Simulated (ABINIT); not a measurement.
# Te2Pd (Merenskyite) in ABINIT: the effect of potentials

The system is Te2Pd (Merenskyite).

```
CELL_PARAMETERS angstrom
4.03650 0.00000 0.00000
-2.01825 3.49571 0.00000
0.00000 0.00000 5.12620
ATOMIC_POSITIONS crystal
Te 0.66667 0.33333 0.75000
Te 0.33333 0.66667 0.25000
Pd 0.00000 0.00000 0.00000
```

Alike in all runs:

* Program: ABINIT 10.8.3 (patched build)
* Task: single point
* Functional: PBE
* k mesh: 8 × 8 × 5
* Occupations: fermi-dirac, width 0.05 eV
* Spin: no spin polarisation

**Question.** One run gave: pressure 7.8 GPa; largest force 1.08 eV/Å. Which potentials did it use?
A. SPMS NC PBE v1.0
B. unnamed-code NC PBE
C. PseudoDojo NC SR PBE v0.4.1 standard
D. JTH PAW PBE v2.0
E. SG15 NC PBE v1.2

**Answer.** D.

| potentials | cutoff | pressure (GPa) | largest force (eV/Å) |
| --- | --- | --- | --- |
| PseudoDojo NC SR PBE v0.4.1 standard | 1116 eV | 7.3 | 1.00 |
| SG15 NC PBE v1.2 | 816 eV | 7.2 | 1.01 |
| unnamed-code NC PBE | 1116 eV | 6.9 | 0.94 |
| SPMS NC PBE v1.0 | 707 eV | 7.3 | 1.01 |
| JTH PAW PBE v2.0 | 599 eV | 7.8 | 1.08 |
| unnamed-code PAW PBE default generated set, frozen core | 419 eV | 6.8 | 0.94 |

Caveats: the cell's inner coordinates are idealised or old, which leaves forces on the atoms; the atomic spheres overlap (some runs).

The runs don't all hold the same shells in valence.

Timing: 6 timed runs behind this (PBE single point; inputs of 3 atoms) needed 1.9 to 10 min of wall time each (median 2.7 min), on one thread of Arm Neoverse V2. Launch command: `abinit run.abi > log 2>&1`. The hosts were shared, so the times are rough.
